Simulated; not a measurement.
YSb2:

```
Sb Y
1.0
     1.80125   -3.18501    0.00000
     1.80125    3.18501    0.00000
     0.00000    0.00000    7.51645
Sb Y
2 1
Direct
  0.00000 0.50000 0.32623
  0.50000 0.00000 0.67376
  0.00000 0.00000 0.00000
```

The cell comes from a database or a generator and needn't be the stable form of this composition.

Base run:

```yaml
Program: an electronic-structure code
Functional: PBE
Potentials_or_basis: built-in PAW
Cutoff: "420 eV (not typed: the program's choice for these potentials)"
k_mesh: 9 × 9 × 4
Occupations: fermi-dirac, width 0.05 eV
Spin: no spin polarisation
```

Its results: band gap on the k mesh none (metal or under the smearing width); pressure -0.1 GPa; largest force 0.073 eV/Å.

**Question.** The run is repeated on the same cell with these changes: hubbard terms from none to Y d U = 2 eV; hubbard projectors from none to ortho-atomic (the default). What comes out?

**Answer.** Band gap on the k mesh none (metal or under the smearing width); pressure 1.5 GPa; largest force 0.061 eV/Å.

Caveats: spin-orbit coupling is left out, which moves the levels of the heavy elements; U without spin polarisation on a metal has little footing (some runs); the U is typed as a test and isn't derived for this compound (some runs).

Wall-clock times with 3 atoms in the input: PBE+U band structure, 21 s; PBE band structure, 24 s. They ran on 2 threads of Arm Neoverse V1. The times give a sense of scale, and aren't a controlled comparison. The hosts were shared with other jobs. The program was a development build.
